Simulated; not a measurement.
The cell is a 10-atom cell of CsCdBr₃ started from a crystallographic database; cell and atoms were relaxed with r2SCAN. The symmetry is P6_3/mmc (No. 194, hexagonal); a = 7.766 Å, c = 6.764 Å in the conventional setting, 35.33 Å³ an atom. Cs has 12 Br at 3.88–4.07 Å; Cd has 6 Br at 2.79 Å; Br has 2 Cd at 2.79 Å and 4 Cs at 3.88–4.07 Å.

```
Cs Cd Br
1.0
     7.76606    0.00000    0.00000
    -3.88303    6.72560    0.00000
     0.00000    0.00000    6.76445
Cs Cd Br
2 2 6
Direct
  0.66667 0.33333 0.25000
  0.33333 0.66667 0.75000
  0.00000 0.00000 0.00000
  0.00000 0.00000 0.50000
  0.16482 0.83518 0.25000
  0.32964 0.16482 0.75000
  0.16482 0.32964 0.25000
  0.83518 0.16482 0.75000
  0.67036 0.83518 0.25000
  0.83518 0.67036 0.75000
```

The questions ask for values computed with an electronic-structure code on this geometry. (Simulation; no magnetic order is allowed.)

Given (6×6×6 mesh): With PBE the gap is 2.97 eV and direct, at Γ.

(1) Estimate the gap with LDA on 6×6×6.

(2) What does DDH-PBE0 give for the gap (3×3×3 mesh)?

(3) How does the gap change from PBE to PBE0 (3×3×3)?

(4) Estimate the gap with Hartree-Fock on 3×3×3.

(5) Order these levels by the gap that they give, smallest first.
A. PBE0
B. PBE
C. Hartree-Fock
D. LDA
E. r2SCAN
F. HSE06
G. DDH-PBE0

(6) Roughly how does the cost of the LDA run (6×6×6) compare with r2SCAN's (6×6×6)?

(7) Going by these computed values, what does each step up buy?

Answers

(1) LDA gives a direct gap of 2.66 eV at Γ. The gap differs by -0.31 eV from PBE's.

(2) DDH-PBE0 gives a direct gap of 5.18 eV at Γ. The share of exact exchange is 0.295. The gap differs by +2.21 eV from PBE's.

(3) The PBE0 gap is direct at Γ: 4.83 eV. The gap differs by +1.86 eV from PBE's.

(4) Hartree-Fock gives a direct gap of 10.95 eV at Γ. The gap differs by +7.98 eV from PBE's.

(5) D (2.66 eV), B (2.97 eV), E (3.60 eV), F (4.14 eV), A (4.83 eV), G (5.18 eV), C (10.95 eV).

(6) About 0.5 times as much (25 core-seconds against 50 core-seconds, on 4 threads of Intel(R) Xeon(R) 6975P-C (Granite Rapids), with other jobs on the host).

(7) r2SCAN covers 54 % of the step from PBE to HSE06, while HSE06 needs about 8 times r2SCAN's cost (on a coarser mesh). Among these functionals the gap stays direct.

The meshes of the hybrids are coarse, so their gaps aren't converged to the digits shown.
